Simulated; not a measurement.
**YSi₂Rh₂ under strain**

The calculation used DFT r2SCAN, scalar-relativistic, plane waves, PAW. Settings: 500 eV cutoff, 10×10×4 k-mesh, Gaussian smearing of 0.10 eV, no spin polarisation.

The relaxed crystal:

```
CELL_PARAMETERS angstrom
4.04041 0.00000 0.00000
0.00000 4.04041 0.00000
0.00000 0.00000 9.95444
ATOMIC_POSITIONS crystal
Y 0.00000 0.00000 0.00000
Y 0.50000 0.50000 0.50000
Si 0.00000 0.00000 0.37740
Si 0.50000 0.50000 0.12260
Si 0.50000 0.50000 0.87740
Si 0.00000 0.00000 0.62260
Rh 0.00000 0.50000 0.25000
Rh 0.50000 0.00000 0.25000
Rh 0.50000 0.00000 0.75000
Rh 0.00000 0.50000 0.75000
```

Deformation: biaxial strain in the a-b plane, with the length and tilt of c and the atoms relaxed, all within the symmetry that the strain leaves. Energies are extrapolated to zero smearing. On this cell's mesh the reference holds a stress of up to 0.14 GPa.

(1) Give the structure at +1.0 %.

Answers

(1)
```
CELL_PARAMETERS angstrom
4.08082 0.00000 0.00000
0.00000 4.08082 0.00000
0.00000 0.00000 9.87569
ATOMIC_POSITIONS crystal
Y 0.00000 0.00000 0.00000
Y 0.50000 0.50000 0.50000
Si 0.00000 0.00000 0.37676
Si 0.50000 0.50000 0.12324
Si 0.50000 0.50000 0.87676
Si 0.00000 0.00000 0.62324
Rh 0.00000 0.50000 0.25000
Rh 0.50000 0.00000 0.25000
Rh 0.50000 0.00000 0.75000
Rh 0.00000 0.50000 0.75000
```
Space group I4/mmm (139), 3.0 meV/atom over the relaxed crystal.

Cost: 3 runs of about 20 core-minutes in all, on Arm Neoverse N1 (shared hosts).